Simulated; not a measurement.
## A run on Ta2N that went wrong

Intended: Ta2N, PBE, plane waves and PAW. The input:

```yaml
crystal:
  lattice:
    - [5.2965720514, 0.0, 0.0]
    - [-2.6482860257, 4.5869659495, 0.0]
    - [0.0, 0.0, 4.9391825701]
  atoms:
    - { symbol: Ta, position: [0.66636167, 0.66636167, 0.75361826] }
    - { symbol: Ta, position: [0.0, 0.33363833, 0.75361826] }
    - { symbol: Ta, position: [0.33363833, 0.0, 0.75361826] }
    - { symbol: Ta, position: [0.33363833, 0.33363833, 0.24638174] }
    - { symbol: Ta, position: [0.0, 0.66636167, 0.24638174] }
    - { symbol: Ta, position: [0.66636167, 0.0, 0.24638174] }
    - { symbol: "N", position: [0.6666666667, 0.3333333333, 0.5] }
    - { symbol: "N", position: [0.3333333333, 0.6666666667, 0.5] }
    - { symbol: "N", position: [0.0, 0.0, 0.0] }
basis:
  ecutwfc: 420
kpoints:
  mp_grid: { grid: [12, 12, 8] }
hamiltonian:
  xc: pbe
scf:
  occupations: { method: gaussian, width: 0.1 }
  max_iter: 1
output:
  forces: true
  stress: true
  eigenvalues: true
```

Command:

```bash
dft run input.yaml --threads 2 --pin off --max-ram 5120MiB --backend cpu --events-out ev --progress --plain --runs-dir out
```

The program printed (HF is the Harris–Foulkes energy, dr2 the density residual in eV):

```text
Pseudopotential: Ta, paw, valence charge 13, recommended cutoff 420 eV (normal)
Pseudopotential: N, paw, valence charge 5, recommended cutoff 420 eV (normal)
Crystal: 9 atoms, lattice volume = 119.998 Å³
Basis set: ecut = 420 eV, 2351 PW (Γ), exchange–correlation on 72×72×72 points (8 copies of the dense FFT grid, shifted against one another)
Bands: 56, of which v1, the nominal top of the filled ones, is band 47 counted from 1 (46 counted from 0)
Symmetry: 12 space group operations
Space group: P-31m (ITA 162), of the structure as read, at distance tolerance 4.9e-5 Å
k-points: 131 of 1152
Initial density: superposition of atomic densities, corrected by the library's trained network
SCF iter   1: HF=-60753.755752 eV  Δρ=6.48e-3  dr2=4.65e-2
Error: did not converge after 1 iterations: dr2 = 4.65e-2 (threshold 1.00e-7), under the density mixer `msr1`, which `scf.mixing.algorithm: auto` chose by the deck's other keys (type `scf.mixing.algorithm: msr1` to keep it); raise `scf.max_iter`, which need not help a stalled SCF …
```

Problem. What is wrong, and how is it cured?

Solution. The fault is too few SCF iterations allowed. The limit came before the density residual met its threshold. The cure is a higher or no limit.

The change to the input:

```diff
 scf:
-  max_iter: 1
```

With the mended input the run converges and gives a pressure of 2.86 GPa, a largest force of 0.064 eV/Å, no gap.

Time of the mended run: 85 s on 2 threads of Intel(R) Xeon(R) Processor @ 2.50GHz (Skylake/Cascade Lake), with other jobs on the host, peak memory 0.83 GiB.